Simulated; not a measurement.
**CuPt: squeezing one contact**

The task here is to estimate one member of a computed series from the others.

Program: an electronic-structure code. Level of theory: DFT, PBE, PAW with the program's default frozen-core files, scalar-relativistic. These are calculated values, not measurements.

4 further runs of the same task are left out: 3 that didn't finish, 1 set aside as unsound or not needed. Runs told in other sessions of the task aren't counted.

## The structure to begin with

The structure is trigonal, space group R-3m (No. 166). The conventional cell has a = 2.725 Å, b = 2.725 Å, c = 12.733 Å, α = 90.00°, β = 90.00°, γ = 120.00°. Cu (site symmetry -3m) is surrounded by 6 Pt at 2.64 Å and 6 Cu at 2.72 Å. Pt (site symmetry -3m) is surrounded by 6 Cu at 2.64 Å and 6 Pt at 2.72 Å.

Coordinates:

```cif
data_structure
_symmetry_space_group_name_H-M 'R-3m:H'
_symmetry_Int_Tables_number 166
_cell_length_a 2.7246
_cell_length_b 2.7246
_cell_length_c 12.7334
_cell_angle_alpha 90.000
_cell_angle_beta 90.000
_cell_angle_gamma 120.000
_cell_volume 81.86
loop_
_atom_site_label
_atom_site_type_symbol
_atom_site_symmetry_multiplicity
_atom_site_Wyckoff_symbol
_atom_site_fract_x
_atom_site_fract_y
_atom_site_fract_z
_atom_site_occupancy
Cu1 Cu 3 a 0.00000 0.00000 0.00000 1
Pt1 Pt 3 b 0.66667 0.33333 0.83333 1
```

The file gives the conventional cell by its symmetry; the runs use the cell typed in the input.

Atoms are numbered in the order of the input: Cu1, Pt2.

Set-up of the first run:

File input.yaml:

```yaml
crystal:
  lattice:
    - [1.3622969706, 0.7865225227, 4.24445499]
    - [-1.3622969706, 0.7865225227, 4.24445499]
    - [0.0, -1.5730450454, 4.24445499]
  atoms:
    - { symbol: Cu, position: [0.0, 0.0, 0.0] }
    - { symbol: Pt, position: [0.5, 0.5, 0.5] }
kpoints:
  mp_grid: { grid: [13, 13, 13] }
scf:
  occupations: { method: fermi_dirac, width: 0.05 }
hamiltonian:
  xc: pbe
  pseudopotentials: { kind: paw }
output:
  forces: true
  stress: true
  eigenvalues: true
  populations: true
```

Started as:

```sh
$ dft run input.yaml --threads 1 --pin off --max-ram 2048MiB --backend cpu --events-out ev --progress --plain --runs-dir out
```

Steps of the session up to this table: Shortest bond scaled by 1, PAW; Shortest bond scaled by 0.94, PAW; Shortest bond scaled by 0.88, PAW; Shortest bond scaled by 0.82, PAW; Shortest bond scaled by 0.64, PAW; Shortest bond scaled by 0.64, PAW (cutoff 1000 eV).

One table of the session follows, with a row left open; its other results are not shown here.

| method | length (Å) | F from the given length (eV/cell) | force along the bond (eV/Å) | pressure (GPa) | largest force (eV/Å) |
| --- | --- | --- | --- | --- | --- |
| PAW | 1.691 | 9.437 | 38.188 | 150.59 | 38.375 |
| PAW | 2.166 | 1.142 | 6.017 | 30.02 | 6.346 |
| PAW | 2.325 | 0.440 | 3.096 | 15.69 | 3.364 |
| PAW | 2.483 | 0.101 | 1.311 | 8.03 | 1.461 |
| PAW | 2.642 | ? | ? | ? | ? |
| PAW (cutoff 1000 eV) | 1.691 | – | 38.150 | 150.45 | 38.336 |

Q: Estimate the row for PAW, 2.642 from the others.

The run gave: F from the given length (eV/cell): 0.000; force along the bond (eV/Å): 0.000; pressure (GPa): 5.62; largest force (eV/Å): 0.000.

Run times: 6 timed runs behind this (inputs of 2 atoms) took 10 s to 2.8 min of wall time each (median 45 s), on one thread of Arm Neoverse V1. The hosts were shared, and the program was a development build.
